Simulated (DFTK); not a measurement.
A run of DFTK 0.8.2 is set up as follows.

The input run.jl:

```julia
using DFTK
using PseudoPotentialData
using Unitful, UnitfulAtomic
using LinearAlgebra, Printf
include("save.jl")
disable_threading()

# lattice vectors are the columns
lattice = austrip(1u"Å") * [         3.254            0.0            0.0;
                      0.0          3.254            0.0;
                      0.0            0.0          3.254]
symbols   = [:Au, :Ti]
positions = [[0.0, 0.0, 0.0],
             [0.5, 0.5, 0.5]]
pseudopotentials = Dict(:Au => "Au.upf", :Ti => "Ti.upf")
elements = Dict(s => ElementPsp(s, pseudopotentials; rcut=10.0) for s in unique(symbols))
atoms    = [elements[s] for s in symbols]

build_model(lattice, positions; symmetries=true) =
    model_DFT(lattice, atoms, positions;
              functionals=PBE(),
              temperature=austrip(0.05u"eV"),
              smearing=Smearing.FermiDirac(),
              symmetries)
Ecut  = 42.0  # hartree
kgrid = [8, 8, 8]
tol   = 1e-6
to_GPa = ustrip(uconvert(u"GPa", 1u"hartree/bohr^3"))

model = build_model(lattice, positions)
basis = PlaneWaveBasis(model; Ecut, kgrid)
display(basis)
scfres = self_consistent_field(basis;
                               tol,
                               nbandsalg=AdaptiveBands(model; n_bands_converge=20))
display(scfres.energies)
@printf "Fermi level: %.6f eV\n" ustrip(auconvert(u"eV", something(scfres.εF, NaN)))
forces = compute_forces_cart(scfres)
println("Forces (eV/Å)")
for (s, f) in zip(symbols, forces)
    @printf "%-3s %12.6f %12.6f %12.6f\n" s ustrip.(auconvert.(u"eV/Å", f))...
end
stress = compute_stresses_cart(scfres)
println("Stress (GPa)")
display(round.(stress * to_GPa; digits=4))
println("Levels at the first k-point (eV): ", round.(ustrip.(auconvert.(u"eV", scfres.eigenvalues[1][1:scfres.n_bands_converge])); digits=4))
save_scf!(scfres; forces, stress)
```

Potentials or basis: in-house norm-conserving set (PBE, scalar relativistic).

The run is started by

```bash
$ julia --threads=1 run.jl  # save.jl only writes the numbers to a file and isn't shown; printed stress counts tension as positive; times include loading and compiling
```

Question: What does it give for the band gap on the k mesh?

Answer: None (metal or under the smearing width).

Question: Estimate the pressure.

Answer: 1.2 GPa.

The run has no spin-orbit coupling, so splittings on Au are missing.

The PBE single point behind this (2 atoms in its input) took 1.7 min on one thread of Intel Xeon 6975P-C (Granite Rapids). The host was shared, so the time is rough.
